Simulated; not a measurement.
The system is TiTeSe.

```xyz
3
Lattice="3.6851 0.0000 0.0000 -1.8426 3.1914 0.0000 0.0000 0.0000 6.6348" Properties=species:S:1:pos:R:3 pbc="T T T"
Te    1.8426    1.0638    1.6698
Se    0.0000    2.1276    5.1062
Ti    0.0000    0.0000    6.4935
```

The cell comes from a database or a generator and needn't be the stable form of this composition.

```yaml
Program: an electronic-structure code
Task: relaxation of cell and atoms
Functional: BLYP
Potentials_or_basis: built-in PAW
Cutoff: "420 eV (not typed: the program's choice for these potentials)"
k_mesh: 8 × 8 × 4
Occupations: fermi-dirac, width 0.05 eV
Spin: no spin polarisation
```

At the start: volume 26.01 Å³/atom.

Where does the relaxation end?

It ends after 25 steps and the volume is 40.57 Å³/atom (+56.0 %); space group P3m1 (No. 156, to 0.05 Å).

Step by step:
```tsv
step	energy change (eV)	largest force (eV/Å)	volume (Å³)
1	0.0000	0.3529	78.03
2	-0.0735	0.1125	89.00
3	-0.0910	0.0712	88.20
4	-0.0984	0.0086	90.39
5	-0.1016	0.0117	92.67
6	-0.1017	0.0027	92.41
7	-0.1096	0.0029	92.41
8	-0.1140	0.0095	95.07
9	-0.1183	0.0198	99.18
10	-0.1193	0.0060	101.56
11	-0.1193	0.0107	102.56
12	-0.1192	0.0094	102.88
13	-0.1234	0.0096	102.88
14	-0.1250	0.0030	105.19
15	-0.1267	0.0352	109.29
16	-0.1271	0.0027	110.84
17	-0.1271	0.0067	112.36
18	-0.1269	0.0024	112.90
19	-0.1297	0.0022	112.90
20	-0.1304	0.0062	115.22
21	-0.1308	0.0281	119.24
22	-0.1303	0.0181	123.17
23	-0.1308	0.0219	121.35
24	-0.1307	0.0046	121.70
25	-0.1324	0.0045	121.70
```

Final structure:
```
CELL_PARAMETERS angstrom
3.78072 0.00000 0.00000
-1.89036 3.27420 0.00000
0.00000 0.00000 9.83137
ATOMIC_POSITIONS crystal
Te 0.66667 0.33333 0.17129
Se 0.33333 0.66667 0.84448
Ti 0.00000 0.00000 0.98423
```

Caveat: the volume moved by over 15 %; the plane-wave basis is chosen anew once the cell has moved, so the energies of steps on either side of that aren't comparable; this functional lacks dispersion, which binds the layers, so the pressure and a relaxed spacing across them are unreliable, and here the layers came unbound; the PAW data sets come from PBE, with cores solved anew for the run's functional, which leaves a small shift of forces and pressure.

Cost: the BLYP cell relaxation behind this (3 atoms in its input) took 6 min on 2 threads of Intel Xeon at 2.5 GHz (Skylake/Cascade Lake), with a peak memory of 0.5 GiB. Launch command: `dft run input.yaml --threads 2 --pin off --max-ram 5632MiB --backend cpu --events-out ev --progress --plain --runs-dir out`. The host was shared with other jobs. The program was a development build.
